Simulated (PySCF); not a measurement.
Here is a PySCF 2.14.0 calculation.

The input run.py:

```python
import json
import numpy as np
from pyscf.pbc import gto, scf, dft, df

cell = gto.Cell()
cell.a = '''
  0.0000000000    2.7255000000    2.7255000000
  2.7255000000    0.0000000000    2.7255000000
  2.7255000000    2.7255000000    0.0000000000'''
cell.atom = '''
P    4.0882500000    4.0882500000    4.0882500000
Al   0.0000000000    0.0000000000    0.0000000000'''
cell.unit = 'A'
cell.basis = {'Al': 'DZVP-MOLOPT-SR-GTH-q3', 'P': 'DZVP-MOLOPT-SR-GTH-q5'}
cell.pseudo = {'Al': 'GTH-PBE-q3', 'P': 'GTH-PBE-q5'}
cell.ke_cutoff = 50  # hartree
cell.exp_to_discard = 0.02
cell.precision = 1e-08
cell.space_group_symmetry = True
cell.symmorphic = False
cell.max_memory = 2940  # MB
cell.verbose = 4
cell.build()

res = {}
kpts = cell.make_kpts([8, 8, 8], space_group_symmetry=True, time_reversal_symmetry=True)
cell.space_group_symmetry = False  # the mesh holds the operations; no search on the supercells of the integral code
mf = dft.KRKS(cell, kpts, xc='pbe')
mf = mf.multigrid_numint()
mf = mf.smearing(sigma=0.00183747, method='fermi')  # hartree
mf.conv_tol = 1e-07
mf.max_cycle = 60

mf.kernel()
res.update(converged=bool(mf.converged), e_tot=mf.e_tot, nelec=cell.nelectron, nao=cell.nao, mesh=list(map(int, cell.mesh)), a=cell.lattice_vectors().tolist(), coords=cell.atom_coords().tolist(),
           mo_energy=[np.real(x).tolist() for x in mf.mo_energy], mo_occ=[np.real(x).tolist() for x in mf.mo_occ])
res.update(e_free=mf.e_free, e_zero=mf.e_zero)
res.update(kpts=kpts.kpts_scaled_ibz.tolist(), weights=kpts.weights_ibz.tolist())
res['parts'] = {k: float(np.real(v)) for k, v in mf.scf_summary.items() if np.isscalar(v)}
json.dump(res, open('results.json', 'w'))
if not mf.converged:
    raise SystemExit('SCF not converged')

print('levels (eV)')
for i, kp in enumerate(res['kpts'][:40]):
    print('k %7.4f %7.4f %7.4f  ' % tuple(kp), ' '.join('%.3f' % (x * 27.211386) for x in res['mo_energy'][i][:9]))

mf = mf.to_khf()  # unfold to the whole mesh
kpts = mf.kpts
# Mulliken populations
dm, s = np.asarray(mf.make_rdm1()), np.asarray(mf.get_ovlp())
sites = cell.aoslice_by_atom()[:, 2:]
tot = np.einsum('kij,kji->i', dm, s).real / len(kpts)
res['mulliken'] = [cell.atom_charge(i) - tot[a0:a1].sum() for i, (a0, a1) in enumerate(sites)]
print('Mulliken charges', np.round(res['mulliken'], 5))

# density of states, Gaussians of 0.15 eV
e = np.asarray(mf.mo_energy).real.reshape(1, -1) * 27.211386
ef = mf.get_fermi()
ef = np.max(ef) * 27.211386
x = np.arange(-15, 10.01, 0.1) + round(ef, 1)
dos = np.exp(-((x[:, None, None] - e) / 0.15) ** 2 / 2).sum(-1).T / (0.15 * np.sqrt(2 * np.pi) * len(kpts)) * 2
res.update(dos_e=x.tolist(), dos=dos.tolist())
for a, b in zip(x[::5], dos.T[::5]):
    print('%8.2f' % a, ' '.join('%9.4f' % y for y in b))

# density on a uniform mesh
grids = dft.gen_grid.UniformGrids(cell)
grids.mesh = [21, 21, 21]
grids.build()
ni = dft.numint.KNumInt()
rho = [ni.get_rho(cell, x, grids, kpts) for x in [dm]]
np.save('rho.npy', np.reshape(rho, (-1, *grids.mesh)))
res['done'] = True
json.dump(res, open('results.json', 'w'))
```

Potentials or basis: DZVP-MOLOPT-SR/GTH-PBE (potentials made for PBE).

Launch:

```sh
$ OMP_NUM_THREADS=2 python -u run.py > log
```

Predict the Mulliken charges.

P -0.51; Al +0.51 e.

What does it give for the band gap on the k mesh?

1.61 eV, indirect (least direct gap 3.35 eV).

States per cell in windows of 0.5 eV (zero at the valence-band top; states under -8 eV left out):
```tsv
from (eV)	total
-8.0	0.00
-7.5	0.00
-7.0	0.00
-6.5	0.00
-6.0	0.04
-5.5	0.64
-5.0	0.63
-4.5	0.22
-4.0	0.24
-3.5	0.46
-3.0	0.66
-2.5	0.64
-2.0	0.85
-1.5	0.80
-1.0	0.59
-0.5	0.22
0.0	0.02
0.5	0.00
1.0	0.00
1.5	0.06
2.0	0.11
2.5	0.35
3.0	0.55
3.5	0.84
4.0	0.50
4.5	0.75
5.0	0.89
5.5	0.56
6.0	0.63
6.5	0.71
7.0	0.71
7.5	0.26
```

Caveat: the basis of atomic orbitals isn't converged, which shifts pressures, moduli and gaps.

**What was measured.**

A printed reference work, data compilation reports, for a bulk crystal of AlP at 4.2 K: band gap 2.505 eV (indirect).

Measured gap of AlP: 2.505 eV (indirect; 4.2 K; a printed reference work, data compilation). This calculation gives 1.61 eV (-0.90 eV). The value is that of PBE in an atomic basis (DZVP-MOLOPT-SR/GTH-PBE (potentials made for PBE)), whose error adds to the functional's, on a finite k mesh, which can miss the band edges, without temperature or zero-point motion. Semilocal functionals fall short of measured gaps as a rule.

Time and hardware: the PySCF run behind this (2 atoms in its input) took 2.4 min (wall time) on 2 threads of Intel Xeon at 2.5 GHz (Skylake/Cascade Lake). The host was shared with other jobs, which can slow a run.
